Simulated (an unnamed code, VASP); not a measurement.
## TiB in VASP and in the unnamed code

The input INCAR:

```
  PREC = Accurate
  ENCUT = 600
  EDIFF = 1E-7
  ISMEAR = 0
  SIGMA = 0.1
  LREAL = False
  LASPH = True
  NELM = 100
  ALGO = Normal
  ISIF = 3
  LWAVE = False
  LCHARG = False
  GGA = PE
  IBRION = 2
  NSW = 100
  EDIFFG = -0.005
```

File KPOINTS:

```
Automatic mesh
0
Gamma
  14 14 14
```

The input POSCAR:

```
TiB
1.0
    0.0000000000      2.4798190218      2.4798190218
    2.4798190218      0.0000000000      2.4798190218
    2.4798190218      2.4798190218      0.0000000000
Ti B
1 1
Direct
    0.7500000000      0.7500000000      0.7500000000
    0.0000000000      0.0000000000      0.0000000000
```

Input for the unnamed code:

```yaml
crystal:
  lattice:
    - [0.0, 2.4798190245, 2.4798190245]
    - [2.4798190245, 0.0, 2.4798190245]
    - [2.4798190245, 2.4798190245, 0.0]
  atoms:
    - { symbol: Ti, position: [0.75, 0.75, 0.75] }
    - { symbol: B, position: [0.0, 0.0, 0.0] }
basis:
  ecutwfc: 420
kpoints:
  mp_grid: { grid: [14, 14, 14] }
hamiltonian:
  xc: pbe
scf:
  occupations: { method: gaussian, width: 0.1 }
output:
  forces: true
  stress: true
  eigenvalues: true
relax:
  adjacent_minimum: "off"
  f_tol: 0.005
  max_steps: 80
  cell: { stress_tol: 0.05 }
```

Alike in both runs: task relaxation of cell and atoms; functional PBE; k mesh 14 × 14 × 14; occupations gaussian, width 0.1 eV; no spin polarisation.

```csv
,VASP,unnamed code
version,VASP 6.6.1,unnamed code
potentials or method,"VASP PAW PBE potentials, release 64 (Ti_sv, B)","scalar-relativistic, plane waves, PAW"
plane-wave cutoff (eV),600,420
valence electrons in the cell,15,15
```

```tsv
	VASP	unnamed code	unnamed code less VASP
gap on the k mesh at the Fermi level, each at its own relaxed structure (eV)	none	none	-
relaxed volume (Å³/atom)	15.25	15.25	0.000
relaxed cell length with the largest relative difference (Å)	3.507	3.507	0.0000
```

A gap of «none» marks a metal or a gap that the smearing closes.

Caveats: the relaxation stopped at its first step, so nothing moved.
